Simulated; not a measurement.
# EuMg2Sb2 (P-3m1): relaxation of the atoms with PBE

Aim: the relaxation of the atoms of EuMg2Sb2 with PBE.

All numbers are computed with an electronic-structure code; they aren't measurements. Logs are shortened: lines on timing, memory, paths and dates and some standing lists are left out, and cuts for length are marked.

## 1. The cell of the first run

It takes space group P-3m1 (No. 164, trigonal). The conventional cell has a = 4.695 Å, b = 4.695 Å, c = 7.415 Å, α = 90.00°, β = 90.00°, γ = 120.00°. Around Eu (site symmetry -3m) lie 6 Sb at 3.30 Å. Sb (site symmetry 3m) has 4 Mg at 2.80 to 2.84 Å as nearest neighbours. Mg (site symmetry 3m) has 4 Sb at 2.80 to 2.84 Å as nearest neighbours.

## 2. Relaxation of the atoms, PBE, collinear spin, ferromagnetic start (strained by -4 %)

input.yaml

```yaml
crystal:
  lattice:
    - [4.695, 0.0, 0.0]
    - [-2.3475, 4.0659892708, 0.0]
    - [0.0, 0.0, 7.41504]
  atoms:
    - { symbol: Eu, position: [0.0, 0.0, 0.0], spin: 7.0 }
    - { symbol: Sb, position: [0.3333333333, 0.6666666667, 0.2529] }
    - { symbol: Sb, position: [0.6666666667, 0.3333333333, 0.7471] }
    - { symbol: Mg, position: [0.6666666667, 0.3333333333, 0.3692] }
    - { symbol: Mg, position: [0.3333333333, 0.6666666667, 0.6308] }
hamiltonian:
  xc: pbe
  pseudopotentials: { kind: paw }
magnetization:
  spin_polarized: true
kpoints:
  mp_grid: { grid: [5, 5, 3] }
scf:
  occupations: { method: fermi_dirac, width: 0.05 }
output:
  forces: true
  stress: true
  eigenvalues: true
relax:
  f_tol: 0.01
  max_steps: 40
```

Potentials or basis: built-in PAW.

Command:

```
$ dft run input.yaml --threads 2 --pin off --max-ram 5632MiB --backend cpu --events-out ev --progress --plain --runs-dir out
```

What it wrote:

```text
Warning: output.stress: scf.convergence.dr2_threshold = 1e-7 eV (the SCF's general default) is looser than the 5e-10 eV advised for a printed stress (1e-10 eV for each atom of the cell: 5). What an SCF threshold leaves in a stress goes as its square root, and in the free energy as the threshold itself, and one threshold admits the most on a small cell: of the crystals measured, under no hybrid functional and no lock of the moments, on runs that ended without the residual-converged pass, on stresses that held no estimate of that error, the worst erred by over 100 MPa in a component at 1e-7 eV an atom and by under 5 at 1e-10. Every solve of this run answers to scf.convergence.dr2_threshold, and the tensor of one is reported: a single SCF on the reported geometry and on this run's grids (its basis.xc_grid and basis.ecutrho_ratio typed), with scf.convergence.dr2_threshold at 5e-10 eV or tighter, prints it and tightens no other solve. Else set scf.convergence.dr2_threshold to 5e-10 eV or tighter. The threshold is an SCF's pass mark: one that does not reach it within its budget of iterations ends unconverged, or closes short of it on a stop that the run arms, and scf.convergence.dr2_threshold's page says what that costs each kind of run
Warning: RAYON_NUM_THREADS=2 ignored (pool sized by the plan → 2); use --threads N
Engine: dft, x86_64-unknown-linux-gnu
Pseudopotentials: kind: paw
Pseudopotential: Eu, paw, valence charge 17, recommended cutoff 420 eV (normal), Eu.paw
Pseudopotential: Sb, paw, valence charge 15, recommended cutoff 420 eV (normal), Sb.paw
Pseudopotential: Mg, paw, valence charge 10, recommended cutoff 420 eV (normal), Mg.paw
Functional definition: PBE
  parameter kappa = 0.804
  parameter beta = 0.06672455060314922
  exchange = pbe_x(kappa = kappa, mu = beta*pi^2/3)
  correlation = pbe_c(beta = beta)
Crystal: 5 atoms, lattice volume = 141.552 Å³
Basis set: ecut = 420 eV, 2767 PW (Γ), exchange–correlation on 64×64×100 points (8 copies of the dense FFT grid, shifted against one another)
Bands: 45, of which v1, the nominal top of the filled ones, is band 34 counted from 1 (33 counted from 0)
Symmetry: 12 space group operations
Space group: P-3m1 (ITA 164), of the structure as read, at distance tolerance 5.2e-5 Å
Magnetic group: BNS 164.85 (UNI 1315), of the structure as read, at distance tolerance 5.2e-5 Å
k-points: 12 of 75
Non-local potential: Eu, projectors of the file, l = 0: 3, l = 1: 2, l = 2: 2, l = 3: 3
Non-local potential: Sb, projectors of the file, l = 0: 2, l = 1: 2, l = 2: 2, l = 3: 2
Non-local potential: Mg, projectors of the file, l = 0: 3, l = 1: 2, l = 2: 1
PAW form: soft (Blöchl's): semilocal exchange-correlation on the pseudo side does not see the compensation charge
PAW one-centre angular grid: Eu, 590 points (default); XC on 64 Gauss nodes
PAW one-centre angular grid: Sb, 590 points (default); XC on 64 Gauss nodes
PAW one-centre angular grid: Mg, 110 points (default); XC on 64 Gauss nodes
Initial density: superposition of atomic densities (chi_scale 0.1, normalization cell)
Starting moments: Σ|m| = 7 μB on 1 of 5 sites
Initial wavefunctions: pseudopotential atomic-orbital guess
Functional: x = pbe(κ = 0.804, μ = 0.2195149727645171), c = pbe(β = 0.06672455060314922)
SCF iter   1: F=—  HF=-25585.969159 eV  |F-HF|=—  |Δ(HF+E_count)|=         —  Δρ=2.88e-2 (↑2.88e-2 ↓1.58e-2)  dr2=2.17e0  dr2_m=4.35e-1  M=6.901 μB ∫|m|=7.074 μB  β_m=0.30  ethr=3.10e-3  ⟨swp⟩=7.4  Hψ=4647  notcnv=0
Mixer restart at iter 1: flushing history
preconditioner: auto → Kerker (q_TF=auto, 2.409 Å⁻¹)  [metal: Δε(μ)=0.015 eV  Ē_g=6.423 eV  σ=0.050 eV  W_gap=0.07  n_scr=34 (ndim 8)  ℏωp=15.0 eV  f_vac=0.005  D(μ)=5.78/eV (n_scr^D=42)]
spin=Collinear: Kerker preconditioning applied to the charge; magnetization (m = ρ↑ − ρ↓) channel mixes plain (no charge-response kernel on spin).
SCF iter   2: F=—  HF=-25586.217739 eV  |F-HF|=—  |Δ(HF+E_count)|=   2.49e-1  Δρ=1.89e-2 (↑1.89e-2 ↓1.21e-2)  dr2=1.37e0  dr2_m=1.84e-1  M=6.918 μB ∫|m|=7.085 μB  β_m=0.55  ethr=3.10e-3  ⟨swp⟩=2.5  Hψ=1653  notcnv=0  defer=67
SCF iter   3: F=—  HF=-25586.547550 eV  |F-HF|=—  |Δ(HF+E_count)|=   3.30e-1  Δρ=1.15e-2 (↑1.15e-2 ↓4.50e-3)  dr2=5.40e-1  dr2_m=4.16e-2  M=6.991 μB ∫|m|=7.177 μB  β_m=0.60  ethr=2.05e-3  ⟨swp⟩=2.8  Hψ=1482  notcnv=0  defer=70
SCF iter   4: F=—  HF=-25586.723711 eV  |F-HF|=—  |Δ(HF+E_count)|=   1.76e-1  Δρ=2.89e-3 (↑2.81e-3 ↓2.89e-3)  dr2=9.24e-2  dr2_m=3.07e-3  M=6.999 μB ∫|m|=7.213 μB  β_m=0.80  ethr=8.06e-4  ⟨swp⟩=3.9  Hψ=2220  notcnv=0  defer=75
SCF iter   5: F=—  HF=-25586.729391 eV  |F-HF|=—  |Δ(HF+E_count)|=   5.68e-3  Δρ=1.18e-3 (↑1.18e-3 ↓7.70e-4)  dr2=1.22e-2  dr2_m=4.55e-4  M=6.999 μB ∫|m|=7.184 μB  β_m=0.88  ethr=1.38e-4  ⟨swp⟩=3.5  Hψ=2095  notcnv=0  defer=108
[... 38 lines left out ...]
preconditioner: auto → Resta (q_TF=auto, 2.409 Å⁻¹)  ε∞=6.4  [insulator: Δε(μ)=0.127 eV  Ē_g=6.415 eV  σ=0.050 eV  W_gap=0.56  n_scr=34 (ndim 8)  ℏωp=15.0 eV  f_vac=0.026  D(μ)=1.56/eV (n_scr^D=2)  ε∞_Penn≈6.4]
spin=Collinear: Resta preconditioning applied to the charge; magnetization (m = ρ↑ − ρ↓) channel mixes plain (no charge-response kernel on spin).
SCF iter   2: F=—  HF=-25586.756941 eV  |F-HF|=—  |Δ(HF+E_count)|=   2.16e-6  Δρ=1.32e-5 (↑1.29e-5 ↓1.32e-5)  dr2=8.12e-7  dr2_m=1.71e-9  M=6.998 μB ∫|m|=7.172 μB  β_m=0.65  ethr=7.38e-9  ⟨swp⟩=2.0  Hψ=1564  notcnv=0  defer=53
SCF iter   3: F=—  HF=-25586.756941 eV  |F-HF|=—  |Δ(HF+E_count)|=   4.78e-7  Δρ=9.27e-6 (↑9.27e-6 ↓4.66e-6)  dr2=2.41e-7  dr2_m=2.01e-8  M=6.998 μB ∫|m|=7.172 μB  β_m=0.66  ethr=1.21e-9  ⟨swp⟩=2.0  Hψ=1348  notcnv=0  defer=53
SCF iter   4: F=—  HF=-25586.756942 eV  |F-HF|=—  |Δ(HF+E_count)|=   1.13e-7  Δρ=2.76e-6 (↑2.76e-6 ↓2.12e-6)  dr2=3.81e-8  dr2_m=1.12e-9  M=6.998 μB ∫|m|=7.172 μB  β_m=0.65  ethr=3.59e-10  ⟨swp⟩=2.0  Hψ=1684  notcnv=0  defer=53
SCF iter   5: F=-25586.756941 eV  HF=-25586.756942 eV  |F-HF|=8.79e-8  |Δ(HF+E_count)|=   2.36e-8  Δρ=7.49e-6 (↑7.49e-6 ↓7.53e-7)  dr2=9.48e-8  dr2_m=1.79e-8  M=6.998 μB ∫|m|=7.172 μB  ethr=5.69e-11  ⟨swp⟩=7.8  Hψ=4001  notcnv=0
SCF 4 converged in 5 iterations: F = -25586.756941 eV  dr2 = 9.48e-8
relax step   4: F+E_penalty+E_count = -25586.75694146 eV  Δ(F+E_penalty+E_count) = -1.137e-4 eV  max|allowed force component| = 6.267e-3 eV/Å  Δτ_max = 0.0039 Å  (5 SCF iters, accepted)
SCF converged after 5 iterations
Magnetization: 6.9983 μB (36.9992 up, 30.0008 down)
Absolute magnetization: 7.1749 μB (∫|ρ↑−ρ↓|, with the PAW one-centre terms)
Spin contamination: 0.0225 ħ² per cell (⟨S²⟩ above its minimum at these occupations)
Per-site moments (μB) at R_I (Å): [(6.824910764790796, 1.3482423927717107), (-0.025842150949477963, 1.1762106630405766), (-0.02584215094947867, 1.1762106630405766), (0.0006875222006348113, 1.1762106630405766), (0.0006875222006347382, 1.1762106630405766)]
Free energy (F): -25586.756941 eV
Harris-Foulkes:  -25586.756942 eV  (|F-HF|=8.79e-8)
Internal energy: -25586.739819 eV  (E = F + TS)
E sigma→0 (E₀):  -25586.748380 eV
Entropy (-TS):   -0.017122 eV (-3.424 meV/atom)
Fermi energy:    8.932239 eV
--- Per-component energies (eV) ---
  E_band       = -1066.923279
  E_kinetic    = 921.567388
  E_local      = -8696.021956  (includes V_loc(G=0)·N_el)
  E_nonlocal   = 1390.543357
  E_hartree    = 3531.899257
  E_xc         = -514.090464
  E_vxc        = -473.073356  (∫ρ·V_xc dr)
  E_paw        = -16127.006347  (= ΣΔE_a)
  E_vpaw       = -1273.753539  (= ΣTr[D̂ρ^β])
  E_aug_tail   = -0.000010  (compensation charges beyond the density's cutoff)
  E_ewald      = -6093.631044
  E_smearing   = -0.017122  (= −TS)
  E_closure    = 0.000000  (closes the sum)
  Σ components = -25586.756941   (vs F -25586.756941, Δ=0.00e0)
--- Forces (eV/Å), atoms counted from 1 ---
  atom   1  Eu     0.00000000    -0.00000000     0.00000000
  atom   2  Sb     0.00000000    -0.00000000     0.00092244
  atom   3  Sb     0.00000000     0.00000000    -0.00092244
  atom   4  Mg    -0.00000000     0.00000000    -0.00626663
  atom   5  Mg     0.00000000    -0.00000000     0.00626663
  max |Σ_I F_I| component: 1.85e-17 eV/Å
--- Stress (GPa, compression-positive) ---
        1.605726       0.000000      -0.000000
       -0.000000       1.605726      -0.000000
       -0.000000      -0.000000       2.438550
  P = ⅓ Tr σ = 1.8833 GPa (18.833 kbar)
--- Band table (eV; the first three rows and the last of 24) ---
  k-point 0 ↑: bands = ["-67.6557", "-67.6550", "-34.4118", "-34.4118", "-34.4096", "-34.4081", "-34.4081", "-34.4056", "-32.5207", "-19.6137", "-19.6137", "-19.6132", "-19.6132", "-19.5994", "-19.5994", "-19.5904", "-19.5904", "-19.5890", "-19.5890", "-11.3700", "-11.2947", "-11.2947", "-1.4538", "-0.3046", "4.1462", "6.7947", "6.7947", "7.8463", "7.8463", "8.0066", "8.5665", "8.6154", "8.6154", "8.6692", "8.9976", "8.9976", "9.0327", "9.8196", "10.0843", "10.2526", "10.3245", "10.3245", "11.1916", "11.1916", "12.1171"]
  k-point 1 ↑: bands = ["-67.6557", "-67.6550", "-34.4118", "-34.4118", "-34.4096", "-34.4081", "-34.4081", "-34.4056", "-32.5207", "-19.6143", "-19.6143", "-19.6126", "-19.6126", "-19.5994", "-19.5993", "-19.5903", "-19.5903", "-19.5891", "-19.5891", "-11.3702", "-11.2947", "-11.2947", "-1.2277", "-0.6656", "4.9190", "6.7250", "6.9633", "6.9633", "7.5900", "7.5900", "8.5587", "8.6191", "8.6191", "8.6691", "8.7147", "8.8582", "8.8582", "9.6503", "10.1922", "10.1922", "10.4625", "11.8805", "11.8805", "11.8948", "12.7576"]
  k-point 2 ↑: bands = ["-67.6556", "-67.6551", "-34.4119", "-34.4119", "-34.4103", "-34.4080", "-34.4074", "-34.4056", "-32.5202", "-19.6138", "-19.6136", "-19.6131", "-19.6125", "-19.5990", "-19.5990", "-19.5904", "-19.5903", "-19.5892", "-19.5888", "-11.3625", "-11.3220", "-11.3004", "-1.1930", "-0.2587", "4.5068", "5.7906", "6.4205", "6.7035", "7.4644", "7.6529", "8.5962", "8.6186", "8.6187", "8.6626", "8.6774", "8.7618", "8.7650", "9.5888", "10.4145", "10.9083", "11.2785", "11.4490", "11.5376", "12.1204", "12.7734"]
  k-point 11 ↓: bands = ["-67.6550", "-67.6549", "-34.4125", "-34.4118", "-34.4111", "-34.4078", "-34.4052", "-34.4048", "-29.4358", "-19.6198", "-19.6193", "-19.6187", "-19.6177", "-19.6044", "-19.6044", "-19.5962", "-19.5960", "-19.5959", "-19.5951", "-9.0968", "-9.0520", "-9.0426", "-0.4032", "-0.2057", "4.4668", "4.6801", "5.7521", "6.3362", "6.7745", "7.1159", "10.1382", "10.8482", "11.3242", "11.8181", "11.9533", "12.6932", "12.8880", "13.1437", "13.2938", "13.3043", "13.3191", "13.3299", "13.4222", "13.5106", "14.2863"]
--- Relaxed structure (4 steps of the walk, 4 accepted, 0 SCFs on fresh bases) ---
  F+E_penalty+E_count = -25586.75694146 eV   max|allowed force component| = 6.267e-3 eV/Å
  atoms:
    - { symbol: Eu, position: [1.688004417751615e-34, 6.276104058240811e-35, -9.357864426769412e-20] }
    - { symbol: Sb, position: [0.33333333333333326, 0.6666666666666665, 0.24629028995382232] }
    - { symbol: Sb, position: [0.6666666666666665, 0.33333333333333326, 0.7537097100461776] }
    - { symbol: Mg, position: [0.6666666666666665, 0.33333333333333326, 0.3656190544380007] }
    - { symbol: Mg, position: [0.33333333333333326, 0.6666666666666665, 0.6343809455619992] }
```

It took 14 s on 2 threads of Intel Xeon Platinum 8488C (Sapphire Rapids), shared host; peak memory 0.57 GiB.

What came out:

```
Free energy                  : -25586.7569 eV
Energy gained by relaxing    : 4.9 meV/atom
Ionic steps                  : 4
Pressure after relaxing      : 1.9 GPa
Largest force after relaxing : 0.006 eV/Å
Band gap on the k mesh       : none (metal or under the smearing width)
Net moment                   : 7.00 μB per cell
Absolute moment              : 7.17 μB per cell
Site moments                 : Eu +6.82; Sb -0.03; Mg +0.00 μB
```

Forces in eV/Å, atoms in the order of the input:
```
Eu   0.000  0.000  0.000
Sb   0.000  0.000  0.001
Sb   0.000  0.000 -0.001
Mg   0.000  0.000 -0.006
Mg   0.000  0.000  0.006
```

Step by step:
| step | energy change (eV) | largest force (eV/Å) |
| --- | --- | --- |
| 1 | 0.0000 | 0.3994 |
| 2 | -0.0090 | 0.3209 |
| 3 | -0.0244 | 0.0226 |
| 4 | -0.0245 | 0.0063 |

Final structure:
```cif
data_structure
_symmetry_space_group_name_H-M 'P 1'
_symmetry_Int_Tables_number 1
_cell_length_a 4.6950
_cell_length_b 4.6950
_cell_length_c 7.4150
_cell_angle_alpha 90.000
_cell_angle_beta 90.000
_cell_angle_gamma 120.000
_cell_volume 141.55
loop_
_atom_site_label
_atom_site_type_symbol
_atom_site_fract_x
_atom_site_fract_y
_atom_site_fract_z
_atom_site_occupancy
Eu1 Eu 0.00000 0.00000 0.00000 1
Sb1 Sb 0.33333 0.66667 0.24629 1
Sb2 Sb 0.66667 0.33333 0.75371 1
Mg1 Mg 0.66667 0.33333 0.36562 1
Mg2 Mg 0.33333 0.66667 0.63438 1
```

Levels at points of the mesh, in eV from the Fermi level:
Spin up:
```
           k point  band 33  band 34  band 35  band 36  band 37  band 38  band 39  band 40  band 41  band 42
(0.00, 0.00, 0.00)    -0.32    -0.26     0.07     0.07     0.10     0.89     1.15     1.32     1.39     1.39
```
Spin down:
```
           k point  band 28  band 29  band 30  band 31  band 32  band 33
(0.00, 0.00, 0.00)    -0.83    -0.83    -0.55     0.74     1.32     1.89
```

Caveat: spin-orbit coupling is left out, which moves the levels of the heavy elements; a cell with one magnetic atom can't hold antiferromagnetic order, which such compounds often take; without U or exact exchange the f levels are misplaced, which can close gaps and shift moments and volumes; the thresholds are loose for stress.
